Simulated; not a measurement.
# Zr2CN: the effect of functional

Zr2CN:

```xyz
4
Lattice="1.6450 0.9497 5.3726 -1.6450 0.9497 5.3726 0.0000 -1.8995 5.3726" Properties=species:S:1:pos:R:3 pbc="T T T"
Zr    0.0000    0.0000    4.0445
Zr    0.0000    0.0000   12.0734
N     0.0000    0.0000    8.0589
C     0.0000    0.0000    0.0000
```

The cell comes from a database or a generator and needn't be the stable form of this composition.

Alike in all runs:

```yaml
Program: an electronic-structure code
Task: band structure
Potentials_or_basis: all-electron LAPW, scalar-relativistic
Basis_error_allowed: 0.002 eV/atom
k_mesh: 9 × 9 × 9
Occupations: fermi-dirac, width 0.05 eV
Spin: no spin polarisation
```

Problem. One run gave: pressure -10.3 GPa; largest force 0.11 eV/Å. Which functional did it use?
A. r2SCAN
B. LDA
C. PBEsol

Solution. B.

| functional | cutoff | pressure (GPa) | largest force (eV/Å) |
| --- | --- | --- | --- |
| PBEsol | 252 eV (chosen from the basis error) | -5.8 | 0.09 |
| LDA | 251 eV (chosen from the basis error) | -10.3 | 0.11 |
| r2SCAN | 252 eV (chosen from the basis error) | -0.2 | 0.01 |

Wall-clock times with 4 atoms in the input: PBEsol band structure, 28 s; LDA band structure, 28 s; r2SCAN band structure, 30 s. They ran on 2 threads of Arm Neoverse V2. Each time covers all that its run computed. The hosts were shared, so the times are rough. The program was a development build.
